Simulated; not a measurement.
(001) slab cut from the bulk of AlGaN2, P3m1 (No. 156); the slab's formula is AlGaN2:

```
CELL_PARAMETERS angstrom
3.14668 0.00000 0.00000
-1.57334 2.72510 0.00000
0.00000 0.00000 28.39112
ATOMIC_POSITIONS crystal
Al 0.00000 0.00000 0.26417
N 0.66667 0.33333 0.28446
Ga 0.66667 0.33333 0.35350
N 0.00000 0.00000 0.37682
Al 0.00000 0.00000 0.44367
N 0.66667 0.33333 0.46396
Ga 0.66667 0.33333 0.53301
N 0.00000 0.00000 0.55633
Al 0.00000 0.00000 0.62318
N 0.66667 0.33333 0.64347
Ga 0.66667 0.33333 0.71251
N 0.00000 0.00000 0.73583
```

Method: DFT PBEsol, scalar-relativistic, plane waves, PAW. Cutoff 420 eV; k points 9×9×1 on the computed 12-atom cell (Γ-centred); Gaussian smearing, width 0.05 eV; no spin polarisation. The cell repeats along c with a dipole correction in the vacuum.

Question: What forces act on the atoms?

Answer:
| atom | Fx (eV/Å) | Fy (eV/Å) | Fz (eV/Å) |
| --- | --- | --- | --- |
| Al1 | 0.000 | 0.000 | 0.022 |
| N2 | 0.000 | 0.000 | -0.531 |
| Ga3 | 0.000 | 0.000 | 0.784 |
| N4 | 0.000 | 0.000 | -0.514 |
| Al5 | 0.000 | 0.000 | 0.619 |
| N6 | 0.000 | 0.000 | -0.601 |
| Ga7 | 0.000 | 0.000 | 0.570 |
| N8 | 0.000 | 0.000 | -0.587 |
| Al9 | 0.000 | 0.000 | 0.808 |
| N10 | 0.000 | 0.000 | -0.973 |
| Ga11 | 0.000 | 0.000 | 1.871 |
| N12 | 0.000 | 0.000 | -1.469 |

Spin polarisation was left out, and a magnetic state may lie lower.

Cost: 1 run of about 0.46 core-minutes, on AMD EPYC 7R43 (Zen 3) (shared hosts).